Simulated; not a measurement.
CdIn2Te4: reading a single point

```
Cd In Te
1.0
     0.00000    6.19105    0.00000
     6.19105    0.00000    0.00000
     3.09552    3.09552   -6.18656
Cd In Te
1 2 4
Direct
  0.00000 0.00000 0.00000
  0.50000 0.50000 0.00000
  0.75000 0.25000 0.50000
  0.37000 0.39000 0.74000
  0.61000 0.11000 0.26000
  0.89000 0.87000 0.74000
  0.13000 0.63000 0.26000
```

The numbers come from plane-wave PAW DFT: PBE, no spin polarisation, 420 eV, 5×5×5 Γ-centred k points, fermi-dirac occupations (width 0.1 eV). Nothing was relaxed.

- Contacts: Cd–Te at 2.72 Å: least valence density 0.39 e/Å³ and ELF 0.36 there. In–Te at 2.72 Å: least valence density 0.41 e/Å³ and ELF 0.50 there. Both are smooth PAW fields, read partly inside the augmentation spheres.
- Formation energy: -0.28 eV an atom against the elements' usual phases (free molecules for gases, crystals otherwise, with no correction for O₂ or N₂), so it is bound against them; other compounds may still compete. Relaxing would lower it.
- Electronic structure: The gap is 1.22 eV, direct at the points sampled. A semilocal functional usually gives too small a gap.
- Band edges: Within 0.7 eV of the edges, the states project mainly on Te p (91 %) below the gap and on Te p (36 %) and In s (31 %) above it.
- Charges: Bader charges in e: Cd +0.45, In +0.73, Te -0.48. In the mean In gives up most and Te takes most.

Origin: a database entry at a rescaled volume. Caveats: no spin-orbit coupling, which can shift this gap by tenths of an eV.

The run behind this (7 atoms in its input) took 2.1 min of wall time on one thread (processor not recorded). The program was a development build.
